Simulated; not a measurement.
NaTl: do energies and stresses tell the same story?

Level of theory: DFT PBE, scalar-relativistic, plane waves, PAW.

Settings: cutoff 420 eV, Γ-centred mesh 10×10×10 on the computed 4-atom cell, Gaussian smearing of 0.10 eV; no spin polarisation.

Relaxed cell: Fd-3m, a = 7.678 Å, b = 7.678 Å, c = 7.678 Å, α = 90.00°, β = 90.00°, γ = 90.00°, 4 atoms in the primitive cell.

Energies at zero smearing and pressures from the stress tensor, at volumes with shape and atoms relaxed:
| V (Å³/atom) | E − E(first) (meV/atom) | P (GPa) |
| --- | --- | --- |
| 24.898 | 0.00 | 3.165 |
| 25.747 | -13.87 | 2.140 |
| 26.596 | -22.74 | 1.292 |
| 27.445 | -27.50 | 0.587 |
| 28.293 | -28.86 | -0.001 |
| 29.142 | -27.41 | -0.493 |
| 29.991 | -23.60 | -0.906 |
| 31.123 | -15.50 | -1.357 |

Q: Check P = −dE/dV between neighbouring volumes, and get the bulk modulus from the pressures alone.

A: With 1 eV/Å³ = 160.2 GPa:
```json
{"middle V (Å³/atom)": "25.323", "−ΔE/ΔV (GPa)": "2.618", "mean P (GPa)": "2.653"}
{"middle V (Å³/atom)": "26.171", "−ΔE/ΔV (GPa)": "1.674", "mean P (GPa)": "1.716"}
{"middle V (Å³/atom)": "27.020", "−ΔE/ΔV (GPa)": "0.898", "mean P (GPa)": "0.939"}
{"middle V (Å³/atom)": "27.869", "−ΔE/ΔV (GPa)": "0.257", "mean P (GPa)": "0.293"}
{"middle V (Å³/atom)": "28.718", "−ΔE/ΔV (GPa)": "-0.274", "mean P (GPa)": "-0.247"}
{"middle V (Å³/atom)": "29.567", "−ΔE/ΔV (GPa)": "-0.719", "mean P (GPa)": "-0.700"}
{"middle V (Å³/atom)": "30.557", "−ΔE/ΔV (GPa)": "-1.147", "mean P (GPa)": "-1.132"}
```

The two differ by 0.041 GPa at most. The mean of two end pressures misses the average over a step by about ΔV² P″/12, up to 0.016 GPa here; with that taken off 0.030 GPa remains. The stress is the derivative of the free energy, not of the energy at zero smearing, and with free energies 0.00 GPa remains. Around V = 28.293 Å³/atom, the two neighbours give B = −V ΔP/ΔV = 28.293 × 1.080 / 1.698 = 18.0 GPa, against B0 = 17.9 GPa from the Birch–Murnaghan fit of the energies.

Spin–orbit coupling is left out, which can shift energies with elements as heavy as these.

Cost: 9 runs of about 4.2 core-minutes in all, on Intel Xeon Processor @ 2.50GHz (Skylake/Cascade Lake) (shared hosts).